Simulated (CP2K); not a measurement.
Crystal: PbO (Litharge).

```xyz
4
Lattice="3.9900 0.0000 0.0000 0.0000 3.9900 0.0000 0.0000 0.0000 5.0100" Properties=species:S:1:pos:R:3 pbc="T T T"
Pb    1.9950    0.0000    3.8076
Pb    0.0000    1.9950    1.2024
O     1.9950    1.9950    0.0000
O     0.0000    0.0000    0.0000
```

Program: CP2K 2026.2. Alike in all runs: task band structure; potentials or basis POTENTIAL_UZH Pb GTH-PBE-q4, O GTH-PBE-q6; TZVP-MOLOPT-PBE-GTH basis; no spin polarisation; cell as given; k mesh 7 × 7 × 6; smearing fermi-dirac 0.05 eV.

Q: Order these runs on this cell by their band gap on the k mesh, lowest first.
A. level HLE16
B. level OLYP
C. level PBE

A: C (1.19 eV), B (1.36 eV), A (1.89 eV).

Caveats: spin-orbit coupling is left out, which as a rule narrows the gap of such compounds by several tenths of an eV; the mesh misses the band edges, which the band path finds closer together; the basis of atomic orbitals isn't converged, which shifts pressures, moduli and gaps; the potentials were made for a functional far from this one (some runs).

Wall times with 4 atoms in the input: PBE band structure, 13 s; OLYP band structure, 13 s; HLE16 band structure, 16 s. They ran on one thread of AMD EPYC 9R45 (Zen 5). Launch command: `OMP_NUM_THREADS=1 cp2k.psmp -i pbo_bands.inp -o pbo_bands.out`. This isn't a like-for-like benchmark. The hosts were shared with other jobs.
